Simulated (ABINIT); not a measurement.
**TaP in ABINIT: the effect of exchange share**

The system is TaP.

```
CELL_PARAMETERS angstrom
-1.66250 1.66250 5.70070
1.66250 -1.66250 5.70070
1.66250 1.66250 -5.70070
ATOMIC_POSITIONS crystal
Ta 0.74958 0.74958 0.00000
Ta 0.49958 0.99958 0.50000
P 0.16642 0.16642 0.00000
P 0.91642 0.41642 0.50000
```

The cell is a database's computed one.

Alike in all runs:

```yaml
Program: ABINIT 10.8.3 (patched build)
Task: single point
Functional: HSE06
Potentials_or_basis: SPMS NC PBE v1.0
Cutoff: 381 eV
k_mesh: 3 × 3 × 3
Occupations: fermi-dirac, width 0.05 eV
Spin: no spin polarisation
Share_of_exact_exchange: 0.15
Most_SCF_steps: 60
```

```tsv
exchange share	gap on the mesh (eV)	largest force (eV/Å)
0.25	0.61	0.06
0.05	?	?
0.15	0.56	0.06
```

Problem. What does the run with exchange share 0.05 give?

Solution. gap on the mesh 0.51 eV; largest force 0.07 eV/Å.

Caveats: all runs use coarse meshes; exact exchange is summed on a coarse mesh, which widens gaps by tenths of an eV; Libxc's HSE differs a little from that of other programs; the potentials were made for another functional, which shifts forces and pressure; spin-orbit coupling is left out, which moves the levels of the heavy elements; an odd mesh through Γ misses points on the zone boundary, where band edges often lie.

Runs at the PBE level aren't shown here.

One of the runs behind this, the HSE06 single point (4 atoms in its input), took 16 min of wall time on 4 MPI ranks of Arm Neoverse N1. Launch command: `mpirun --bind-to none -np 4 abinit run.abi > log 2>&1`. The host was shared with other jobs.
